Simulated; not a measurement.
**Relativity in ZrHg₃**

```
Zr Hg
1.0
     4.36520    0.00000    0.00000
     0.00000    4.36520    0.00000
     0.00000    0.00000    4.36520
Zr Hg
1 3
Direct
  0.00000 0.00000 0.00000
  0.00000 0.50000 0.50000
  0.50000 0.00000 0.50000
  0.50000 0.50000 0.00000
```

Atom numbers follow the list: Zr1, Hg2, Hg3, Hg4.

The cell comes from COD entry 1522700, which wasn't checked; take it as a given geometry.

One fixed cell is solved with PBE by PAW with the default files under different relativistic treatments. Pressure is positive in compression.

Numerical set-up: a Γ-centred 8×8×8 k mesh, Fermi–Dirac smearing of 0.05 eV, cutoff 420 eV, no spin polarisation.

```csv
setting,P (GPa),"lowest level at Γ above −25 eV, from the valence-band top or, without a gap, the Fermi level (eV)"
scalar-relativistic,5.42,-9.53
with spin–orbit coupling,4.11,-9.48
```

Run times: of two timed runs behind this (inputs of 4 atoms), the shorter took 29 s of wall time and the longer 1.7 min, on one thread of Arm Neoverse V2 or Intel Xeon at 2.7 GHz. The hosts were shared, and the program was a development build.
